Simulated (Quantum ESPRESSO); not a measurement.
HfS2 under changes of volume

One of the cells (23.157 Å³/atom); the others are scaled copies at fixed shape and fractional positions:

```
Hf S
1.0
     3.63966    0.00000    0.00000
    -1.81983    3.15204    0.00000
     0.00000    0.00000    6.05556
Hf S
1 2
Direct
  0.00000 0.00000 0.00000
  0.33333 0.66667 0.23605
  0.66667 0.33333 0.76395
```

The cell is a database's computed one.

| Property | Result |
| --- | --- |
| Program | Quantum ESPRESSO 7.5 |
| Functional | LDA |
| Potentials or basis | GBRV 1.5 LDA |
| Cutoff | 612 eV |
| Density cutoff | 4898 eV |
| k mesh | 8 × 8 × 5 |
| Occupations | fermi-dirac, width 0.05 eV |
| Spin | no spin polarisation |

```tsv
volume (Å³/atom)	energy over the lowest point (meV/atom)	pressure (GPa)	gap on the mesh (eV)	largest force (eV/Å)
21.768	?	?	?	?
22.231	0.00	-0.2	1.03	0.291
22.694	3.18	-2.2	1.06	0.024
23.157	11.98	-4.1	1.08	0.221
23.620	25.85	-5.7	1.09	0.451
24.084	44.27	-7.2	1.11	0.664
24.547	66.82	-8.6	1.12	0.862
```

Problem. What does the run at 21.768 Å³/atom give?

Solution. Energy over the lowest point 3.08 meV/atom; pressure 2.1 GPa; gap on the mesh 1.01 eV; largest force 0.579 eV/Å.

Worked out: A Birch-Murnaghan fit of order 3 (a polynomial in V^(-2/3)) to the other rows has its minimum at 22.22 Å³/atom, just outside them, with B0 = V·E''(V) = 104 GPa and B' = 4.0 at fixed shape and positions, which overstates the stiffness. It gives 3.03 meV/atom at 21.768 Å³/atom, against the run's 3.08, and -dE/dV = 2.2 GPa, against 2.1. A straight line through the other rows of the gap, of slope 0.881 eV per unit of ln V, extrapolates to 1.02 eV, against the run's 1.01.

Energies are extrapolated to zero smearing.

Caveats: spin-orbit coupling is left out, which moves the levels of the heavy elements; an odd mesh through Γ misses points on the zone boundary, where band edges often lie.

Run times: 7 timed runs behind this (LDA single point; inputs of 3 atoms) needed 45 to 67 s of wall time each (median 62 s), on one thread of Arm Neoverse V1. Launch command: `OMP_NUM_THREADS=1 pw.x -in pw.in > pw.out`. The hosts were shared with other jobs, which can slow a run.
